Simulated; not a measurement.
TiSi:

```xyz
2
Lattice="3.7989 0.0000 0.0000 0.0000 1.8067 2.1395 0.0000 -1.8067 2.1395" Properties=species:S:1:pos:R:3 pbc="T T T"
Ti    0.0000    0.0000    0.1919
Si    1.8995    0.0000    2.3819
```

The cell comes from a database or a generator and needn't be the stable form of this composition.

Below is the output of the program for this cell. Logs are shortened: lines on timing, memory, paths and dates and some standing lists are left out, and cuts for length are marked.

```text
Warning: RAYON_NUM_THREADS=2 ignored (pool sized by the plan → 2); use --threads N
Engine: dft, aarch64-unknown-linux-gnu
Pseudopotentials: kind: paw
Pseudopotential: Ti, paw, valence charge 12, recommended cutoff 420 eV (normal), Ti.paw
Pseudopotential: Si, paw, valence charge 4, recommended cutoff 420 eV (normal), Si.paw
Functional definition: PBEsol
  exchange = pbesol_x
  correlation = pbesol_c
Crystal: 2 atoms, lattice volume = 29.369 Å³
Basis set: ecut = 420 eV, 573 PW (Γ), exchange–correlation on 54×40×40 points (8 copies of the dense FFT grid, shifted against one another)
Bands: 12, of which v1, the nominal top of the filled ones, is band 8 counted from 1 (7 counted from 0)
Symmetry: 4 space group operations
Space group: Amm2 (ITA 38), of the structure as read, at distance tolerance 3.1e-5 Å
k-points: 48 of 245 (time reversal used)
Non-local potential: Ti, projectors of the file, l = 0: 3, l = 1: 2, l = 2: 3, l = 3: 1
Non-local potential: Si, projectors of the file, l = 0: 2, l = 1: 2, l = 2: 2
PAW form: soft (Blöchl's): semilocal exchange-correlation on the pseudo side does not see the compensation charge
PAW frozen core: Ti, regenerated for the run's functional, and the local potential with it (the file was generated under x = pbe(κ = 0.804, μ = 0.2195149727645171), c = pbe(β = 0.06672455060314922))
PAW frozen core: Si, regenerated for the run's functional, and the local potential with it (the file was generated under x = pbe(κ = 0.804, μ = 0.2195149727645171), c = pbe(β = 0.06672455060314922))
PAW one-centre angular grid: Ti, 590 points (default); XC on 64 Gauss nodes
PAW one-centre angular grid: Si, 110 points (default); XC on 64 Gauss nodes
Initial density: superposition of atomic densities (neutral atoms: chi_scale 0, normalization atom), corrected by the library's trained network
Initial wavefunctions: pseudopotential atomic-orbital guess
Functional: x = pbesol(κ = 0.804, μ = 0.12345679012345678), c = pbesol(β = 0.046)
[... 500 lines left out ...]
  atoms:
    - { symbol: Ti, position: [-3.6951966206294236e-19, 0.050745930198776996, 0.050745930198776996] }
    - { symbol: Si, position: [0.49999999999999994, 0.5507540698012231, 0.5507540698012231] }
  C = ∂σ_k/∂η_j (tension-positive GPa; Voigt order 11 22 33 23 13 12):
       241.679    119.774     74.048      0.000      0.000     -0.000
       121.042    227.047     70.819     -0.000      0.000      0.000
        70.328     65.807    168.144     -0.000      0.000      0.000
         0.000     -0.000     -0.000     47.315      0.000     -0.000
        -0.000     -0.000     -0.000     -0.000     10.087     -0.000
        -0.000      0.000     -0.000      0.000      0.000    142.146
  reference stress σ⁰ (GPa):      3.840      2.615      7.513     -0.000      0.000      0.000
  C* (energy form; C + prestress term) asymmetry max|C*_kj − C*_jk| = 1.142e-1 GPa — a small one proves nothing (zero by symmetry where the batch's group is 432, −43m or m−3m); a large one is finite-difference/SCF noise where every solve meets its electron count
  moduli (Voigt/Reuss/Hill, GPa): K = 128.74/121.27/125.01   G = 64.97/31.17/48.07   E = 127.83   ν = 0.330
  mechanically stable: yes (min eigenvalue of sym C = 10.09 GPa)
  strain η (Voigt 11):  stress-route row diagonal C_11 = 241.68 GPa, energy-path curvature d²(F+E_count+ΔE)/dδ²/Ω₀ = 241.78 GPa
         δ    σ_11 (GPa)             F (eV)   n_scf  n_hpsi   n_pw
    -2.000e-3       3.3539       -3096.6182844      13   12263    586   relax 1 steps, max|allowed force component| 3.13e-5 eV/Å
     2.000e-3       4.3207       -3096.6154698      14   12813    586   relax 1 steps, max|allowed force component| 3.03e-5 eV/Å
  strain η (Voigt 22):  stress-route row diagonal C_22 = 227.05 GPa, energy-path curvature d²(F+E_count+ΔE)/dδ²/Ω₀ = 227.04 GPa
         δ    σ_22 (GPa)             F (eV)   n_scf  n_hpsi   n_pw
    -2.000e-3       2.1595       -3096.6178384      14   12839    586   relax 1 steps, max|allowed force component| 3.05e-5 eV/Å
     2.000e-3       3.0677       -3096.6159251      13   12280    586   relax 1 steps, max|allowed force component| 3.11e-5 eV/Å
  strain η (Voigt 33):  stress-route row diagonal C_33 = 168.14 GPa, energy-path curvature d²(F+E_count+ΔE)/dδ²/Ω₀ = 168.29 GPa
         δ    σ_33 (GPa)             F (eV)   n_scf  n_hpsi   n_pw
    -2.000e-3       7.1696       -3096.6196592      14   12869    586   relax 1 steps, max|allowed force component| 3.20e-5 eV/Å
     2.000e-3       7.8422       -3096.6141515      14   12875    586   relax 1 steps, max|allowed force component| 2.96e-5 eV/Å
  strain η (Voigt 23):  stress-route row diagonal C_44 = 47.32 GPa, energy-path curvature d²(F+E_count+ΔE)/dδ²/Ω₀ = 44.82 GPa
         δ    σ_23 (GPa)             F (eV)   n_scf  n_hpsi   n_pw
    -2.000e-3      -0.0946       -3096.6169498      12   18354    586   relax 1 steps, max|allowed force component| 3.08e-5 eV/Å
     2.000e-3       0.0946       -3096.6169498      12   18331    586   relax 1 steps, max|allowed force component| 3.08e-5 eV/Å
  strain η (Voigt 13):  stress-route row diagonal C_55 = 10.09 GPa, energy-path curvature d²(F+E_count+ΔE)/dδ²/Ω₀ = 7.27 GPa
         δ    σ_13 (GPa)             F (eV)   n_scf  n_hpsi   n_pw
    -2.000e-3      -0.0202       -3096.6169628      14   19246    586   relax 1 steps, max|allowed force component| 3.08e-5 eV/Å
     2.000e-3       0.0202       -3096.6169628      14   19249    586   relax 1 steps, max|allowed force component| 3.08e-5 eV/Å
  strain η (Voigt 12):  stress-route row diagonal C_66 = 142.15 GPa, energy-path curvature d²(F+E_count+ΔE)/dδ²/Ω₀ = 140.60 GPa
         δ    σ_12 (GPa)             F (eV)   n_scf  n_hpsi   n_pw
    -2.000e-3      -0.2843       -3096.6169115      14   19284    586   relax 1 steps, max|allowed force component| 3.08e-5 eV/Å
     2.000e-3       0.2843       -3096.6169115      14   19325    586   relax 1 steps, max|allowed force component| 3.08e-5 eV/Å
```

Q: What input gives this log?

A: Elastic constants with PBEsol, no spin polarisation. The files as run (others can give the same):

input.yaml
```yaml
crystal:
  lattice:
    - [3.798949, 0.0, 0.0]
    - [0.0, 1.806697, 2.139481]
    - [0.0, -1.806697, 2.139481]
  atoms:
    - { symbol: Ti, position: [0.0, 0.044836, 0.044836] }
    - { symbol: Si, position: [0.5, 0.556664, 0.556664] }
hamiltonian:
  xc: pbesol
  pseudopotentials: { kind: paw }
kpoints:
  mp_grid: { grid: [5, 7, 7] }
scf:
  occupations: { method: fermi_dirac, width: 0.05 }
output:
  forces: true
  stress: true
elastic:
  mode: relaxed_ion
  stencil: two_point
```

Potentials or basis: built-in PAW.
Run with:
```sh
$ dft run input.yaml --threads 2 --pin off --max-ram 5632MiB --backend cpu --events-out ev --progress --plain --runs-dir out
```

Caveat: the cell is more than 3 GPa from zero pressure, which shifts response properties; elastic constants of metals need much finer meshes, so these are rough; the PAW data sets come from PBE, with cores solved anew for the run's functional, which leaves a small shift of forces and pressure.

Run time: the PBEsol elastic-constant run behind this (2 atoms in its input) took 36 s of wall time on 2 threads of Arm Neoverse V2, with a peak memory of 0.34 GiB. The host was shared with other jobs. The program was a development build.
